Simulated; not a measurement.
Computed with DFT PBE, scalar-relativistic, plane waves, PAW. Settings: cutoff 420 eV, Γ-centred meshes spaced at most about 0.3 Å⁻¹, and about 0.25 Å⁻¹ or finer for metals (2π included), Gaussian smearing. No spin polarisation.

These are static total energies at zero pressure.

Two relaxed structures of YB₆:

1. Space group P4/mmm (No. 123), tetragonal, a = 3.241 Å, c = 5.840 Å. Y has 16 B at 2.59–2.63 Å; B on a site of symmetry 4mm is surrounded by 4 B at 1.84 Å, 1 B at 2.39 Å and 4 Y at 2.59 Å; B on a site of symmetry 2mm is surrounded by 1 B at 1.71 Å, 2 B at 1.84 Å, 4 B at 2.29 Å and 2 Y at 2.63 Å.

2. Space group Cmm2 (No. 35), orthorhombic, a = 5.747 Å, b = 7.205 Å, c = 3.382 Å. Around Y lie 2 B at 2.44 Å, 8 B at 2.62–2.79 Å and 8 B at 3.03–3.15 Å; B on a site of symmetry 2 is surrounded by 2 B at 1.62 Å, 2 B at 1.93 Å and 2 Y at 2.62 Å; B on a site of symmetry m is surrounded by 2 B at 1.62 Å, 2 B at 1.79–1.87 Å, 1 Y at 2.44 Å and 1 Y at 2.79 Å; B on a second site of symmetry m is surrounded by 5 B at 1.79–1.93 Å and 1 Y at 2.71 Å.

Task: Which is lower in energy, and by how much?

Result: Cell 2 is lower, by 17 meV/atom. Cell 1 has space group P4/mmm (No. 123), 8.8 Å³/atom and no gap on its mesh; cell 2 has space group Cmm2 (No. 35), 10.0 Å³/atom and no gap. Counting B atoms around Y (those within 1.25 times the shortest such distance or 1.15 times the sum of covalent radii), cell 1 has Y 16 and cell 2 has Y 18. Cell 1 holds B–B nets (shortest 1.71 Å); cell 2 holds B–B bonds in all directions (shortest 1.62 Å). The lower one is the more open, so pressure narrows the difference. Even the lower one lies +0.07 eV/atom against the reference forms of the elements (uncorrected), so neither is stable at this level. Both come from invented guesses. The lowest form computed isn't among them: it has space group Pm-3m (No. 221), 9.8 Å³/atom, is reached from a cell as deposited in COD and lies 0.47 eV/atom below the best shown.

For metals, differences of a few meV/atom aren't resolved. Cells relaxed within their symmetry can be saddle points. Some candidate types were left out of the draw beforehand, so a known form may be missing.
